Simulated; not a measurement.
TiRh:

```
CELL_PARAMETERS angstrom
3.11520 0.00000 0.00000
0.00000 3.11520 0.00000
0.00000 0.00000 3.11520
ATOMIC_POSITIONS crystal
Rh 0.00000 0.00000 0.00000
Ti 0.50000 0.50000 0.50000
```

The cell comes from a database or a generator and needn't be the stable form of this composition.

Base run:

```yaml
Program: an electronic-structure code
Functional: PBE
Potentials_or_basis: built-in PAW
Cutoff: "420 eV (not typed: the program's choice for these potentials)"
k_mesh: 9 × 9 × 9
Occupations: fermi-dirac, width 0.05 eV
Spin: no spin polarisation
```

Its results: band gap on the k mesh none (metal or under the smearing width); pressure -0.9 GPa.

**Question.** After a change of settings the same cell gave: band gap on the k mesh none (metal or under the smearing width); pressure -13.1 GPa. Which change was it?
A. functional from PBE to LDA
B. occupations from fermi-dirac, width 0.05 eV to gaussian, width 0.011 eV
C. k mesh from 9 × 9 × 9 to 7 × 7 × 7; spin from no spin polarisation to spin-orbit coupling, no magnetisation; potential files from those of the base run to others of the same set

**Answer.** A.

LDA binds more tightly than PBE, so the same cell stands under less pressure.

Caveats: the PAW data sets come from PBE, with cores solved anew for the run's functional, which leaves a small shift of forces and pressure (some runs).

Wall-clock times with 2 atoms in the input: PBE single point, 1.2 s; PBE band structure, 2.3 s; LDA band structure, 2.9 s; PBE band structure with spin-orbit coupling, 16 s. They ran on 2 threads of Arm Neoverse N1. Each time covers all that its run computed. The hosts were shared with other jobs. The program was a development build.
